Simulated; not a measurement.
## Relaxing ZrSi

The calculation used DFT PBE, scalar-relativistic, plane waves, PAW. Run with 420 eV cutoff, 10×4×10 k-mesh, Gaussian smearing of 0.10 eV, no spin polarisation.

What was changed: uniaxial strain along a, with b, c and atoms relaxed: -4.5 %.

Command:

```bash
dft run input.yaml --threads 1 --pin off --max-ram 2560MiB --backend cpu --events-out ev --progress --plain --runs-dir out
```

Input:

```yaml
crystal:
  lattice:
    - [3.6018176937, 0.0, 0.0]
    - [0.0, 10.0735329674, 0.0]
    - [0.0, 0.0, 3.8125081652]
  atoms:
    - { symbol: Zr, position: [0.5, 0.1463311526, 0.25] }
    - { symbol: Zr, position: [0.0, 0.3536688474, 0.75] }
    - { symbol: Zr, position: [0.0, 0.6463311526, 0.25] }
    - { symbol: Zr, position: [0.5, 0.8536688474, 0.75] }
    - { symbol: Si, position: [0.5, 0.4224479584, 0.25] }
    - { symbol: Si, position: [0.0, 0.0775520416, 0.75] }
    - { symbol: Si, position: [0.0, 0.9224479584, 0.25] }
    - { symbol: Si, position: [0.5, 0.5775520416, 0.75] }
basis:
  ecutwfc: 420
kpoints:
  mp_grid: { grid: [10, 4, 10] }
hamiltonian:
  xc: pbe
scf:
  occupations: { method: gaussian, width: 0.1 }
output:
  forces: true
  stress: true
  eigenvalues: true
relax:
  adjacent_minimum: "off"
  f_tol: 0.008
  max_steps: 40
  cell: { stress_tol: 0.015, fix: [a, angles] }
```

F is the free energy. Steps run on the plane waves of an earlier cell, but the last one, and at times one on the way, on a freshly chosen basis, so a repeated geometry can differ a little in energy. The held parts of the cell keep their stress, so P needn't end at zero.

Steps:

```csv
step,F − F(1) (eV),largest force component (eV/Å),V (Å³/atom),P (GPa)
1,0.0000,0.095,17.291,3.26
2,0.0023,0.180,17.332,2.84
3,-0.0128,0.019,17.349,2.68
4,-0.0132,0.007,17.352,2.65
5,-0.0133,0.007,17.352,2.65
```

Relaxed structure:

```
CELL_PARAMETERS angstrom
3.60182 0.00000 0.00000
0.00000 10.01579 0.00000
0.00000 0.00000 3.84800
ATOMIC_POSITIONS crystal
Zr 0.50000 0.14683 0.25000
Zr 0.00000 0.35317 0.75000
Zr 0.00000 0.64683 0.25000
Zr 0.50000 0.85317 0.75000
Si 0.50000 0.42298 0.25000
Si 0.00000 0.07702 0.75000
Si 0.00000 0.92298 0.25000
Si 0.50000 0.57702 0.75000
```

The structure is orthorhombic, space group Cmcm (No. 63). The conventional cell has a = 3.602 Å, b = 10.016 Å, c = 3.848 Å, α = 90.00°, β = 90.00°, γ = 90.00°. Around Zr (site symmetry m2m) lie 7 Si at 2.73 to 2.88 Å. 

The run converged. Time: 2.7 min on 1 thread of Arm Neoverse V2 (shared host), peak memory 0.7 GiB.